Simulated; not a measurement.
Runs of the program on MnRh. The structure is tetragonal, space group P4/mmm (No. 123). Conventional cell: a = 2.779 Å, b = 2.779 Å, c = 3.560 Å, α = 90.00°, β = 90.00°, γ = 90.00°. Rh (site symmetry 4/mmm) is surrounded by 8 Mn at 2.65 Å and 4 Rh at 2.78 Å. Mn (site symmetry 4/mmm) has 8 Rh at 2.65 Å and 4 Mn at 2.78 Å as nearest neighbours.

```csv
task,level,cell,k mesh,smearing,atoms under strain,gap on the mesh (eV),pressure (GPa),moment (μB),relaxed volume (Å³/atom)
relaxation of cell and atoms,BLYP+D4,relaxed,10 × 10 × 8,fermi-dirac 0.05 eV,-,none,0.0,4.11,13.71
relaxation of cell and atoms,revPBE+D3(BJ),relaxed,10 × 10 × 8,fermi-dirac 0.05 eV,-,none,0.0,4.10,(c)
single point,PBE,as given,10 × 10 × 8,gaussian 0.028 eV,-,none,0.0,3.33,-
single point,PBE,as given,10 × 10 × 8,gaussian 0.027 eV,-,none,0.0,(a),-
elastic constants,LDA,as given,7 × 7 × 6,fermi-dirac 0.05 eV,relaxed,none,-17.6,(b),-
```

Alike in all rows: potentials or basis built-in PAW; spin collinear, ferromagnetic start; cutoff (eV) 420.

Problem. Estimate the missing entries.

Solution. (a) 3.34; (b) 3.05; (c) 13.45.

Caveats: the PAW data sets come from PBE, with cores solved anew for the run's functional, which leaves a small shift of forces and pressure (some runs); the plane-wave basis is chosen anew once the cell has moved, so the energies of steps on either side of that aren't comparable (some runs); pairwise dispersion overbinds metals, which lowers pressure and volume (some runs); the cell is more than 3 GPa from zero pressure, which shifts response properties (some runs); the elastic tensor has a negative eigenvalue, so either the cell is unstable as it stands or the mesh is too thin (some runs); so large a pressure means that the cell lies far from this level's equilibrium, or that cutoff or potentials fall short (some runs).

A k mesh can miss the band edges, and the runs leave out spin-orbit coupling on Rh.

A gap of «none» marks a metal or a gap under the smearing width.

Wall time of the runs with 2 atoms in the input: PBE single point (2 runs), 6.5 s each; LDA elastic-constant run, 33 s; BLYP+D4 cell relaxation, 66 s; revPBE+D3(BJ) cell relaxation, 67 s. They ran on 2 threads of Arm Neoverse V1. Launch command: `dft run input.yaml --threads 2 --pin off --max-ram 5632MiB --backend cpu --events-out ev --progress --plain --runs-dir out`. The times give a sense of scale, and aren't a controlled comparison. The hosts were shared with other jobs. The program was a development build.
